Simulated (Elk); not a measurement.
AlN in Elk: the effect of functional

Crystal: AlN.

```xyz
2
Lattice="0.0000 2.1840 2.1840 2.1840 0.0000 2.1840 2.1840 2.1840 0.0000" Properties=species:S:1:pos:R:3 pbc="T T T"
Al    0.0000    0.0000    0.0000
N     1.0920    1.0920    1.0920
```

Measurements of this composition are mostly on another form, of space group No. 186.

Alike in all runs:

```yaml
Program: Elk 11.2.3 (patched build)
Task: band structure
Potentials_or_basis: APW+lo
rgkmax: 8
k_mesh: 10 × 10 × 10
Occupations: fermi-dirac, width 0.05 eV
Spin: no spin polarisation
```

One run gave: gap on the mesh 4.84 eV. Which functional did it use?
A. PBEsol
B. LDA
C. TB-mBJ

C.

```csv
functional,gap on the mesh (eV)
LDA,3.24
PBEsol,3.19
TB-mBJ,4.84
```

Caveats: some core charge leaks from the spheres; this is a model potential without an energy functional, so only levels have meaning (some runs).

Runs at the PBE level aren't shown here.

Wall-clock times with 2 atoms in the input: LDA band structure, 40 s; PBEsol band structure, 45 s; TB-mBJ band structure, 2 min. They ran on 2 threads of Arm Neoverse V1. Launch command: `OMP_NUM_THREADS=2 elk`. Each time covers all that its run computed. The hosts were shared, so the times are rough.
